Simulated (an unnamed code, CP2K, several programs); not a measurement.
Energy against volume for TaNO (started from an entry of an open crystallographic database), at fixed shape and fractional coordinates, computed by several methods (PBE and r2SCAN, where shown, with plane waves in the unnamed code); the cell shown is that of r2SCAN. With free coordinates or axes held, a curve is too stiff, and on another method's shape its minimum isn't the method's own volume. Space group P2_1/c (No. 14), monoclinic; conventional cell a = 4.971 Å, b = 5.035 Å, c = 5.186 Å, β = 99.6°, 10.66 Å³ an atom. Ta is surrounded by 3 O at 2.01–2.16 Å and 4 N at 2.05–2.17 Å; N is surrounded by 4 Ta at 2.05–2.17 Å; O is surrounded by 3 Ta at 2.01–2.16 Å. (Simulation; spin polarisation is off.) Energies count from each curve's lowest point; fits are third-order Birch-Murnaghan.

Space group P2_1/c (No. 14). a = 4.971 Å, b = 5.035 Å, c = 5.186 Å, α = 90.00°, β = 99.64°, γ = 90.00°
```tsv
atom	site	symmetry	x	y	z
Ta	4e	1	0.2930	0.0453	0.2161
N	4e	1	0.4443	0.7560	0.4789
O	4e	1	0.0621	0.3258	0.3469
```

light PBE (260 eV and a coarse mesh), on the shape of the cell shown:
```tsv
V (Å³/atom)	E (meV/atom)
9.811	97.55
10.238	44.04
10.664	2.42
11.091	0.00
11.518	42.67
11.944	77.59
```
The points scatter about the fit by more than 0.3 meV an atom, since at so low a cutoff the number of plane waves jumps with the volume, so no fit is quoted.

PBE/SZV (CP2K), on the shape of the cell shown:
```csv
V (Å³/atom),E (meV/atom)
9.385,222.31
10.025,58.03
10.664,0.00
11.304,18.77
11.944,93.23
```
V₀ = 10.80 Å³ an atom and B₀ = 300 GPa.

Q: r2SCAN, on the shape of its own relaxed cell, gives
```csv
V (Å³/atom),E (meV/atom)
10.025,42.96
10.344,10.19
10.664,0.00
10.984,9.14
11.304,34.80
```
What equilibrium volume and bulk modulus follow?

A: V₀ = 10.66 Å³ an atom and B₀ = 322 GPa.

Q: PBE/DZVP (CP2K), on the shape of the cell shown, gives
```
V (Å³/atom)  E (meV/atom)
      9.385        186.85
     10.025         43.64
     10.664          0.00
     11.304         29.32
     11.944        112.40
```
What equilibrium volume and bulk modulus follow?

A: V₀ = 10.69 Å³ an atom and B₀ = 299 GPa.

PBE, on the shape of its own relaxed cell:
```
V (Å³/atom)  E (meV/atom)
     10.213         40.35
     10.539          9.56
     10.865          0.00
     11.191          8.59
     11.517         32.62
```
V₀ = 10.87 Å³ an atom and B₀ = 296 GPa.

Wall-clock times with 12 atoms in the input, where recorded: PBE single point in the unnamed code (11 runs), 1.1 to 7.7 s each; r2SCAN single point in the unnamed code (5 runs), 17 to 19 s each. They ran on 2 threads of Arm Neoverse V1. The hosts were shared with other jobs. The unnamed code was a development build.
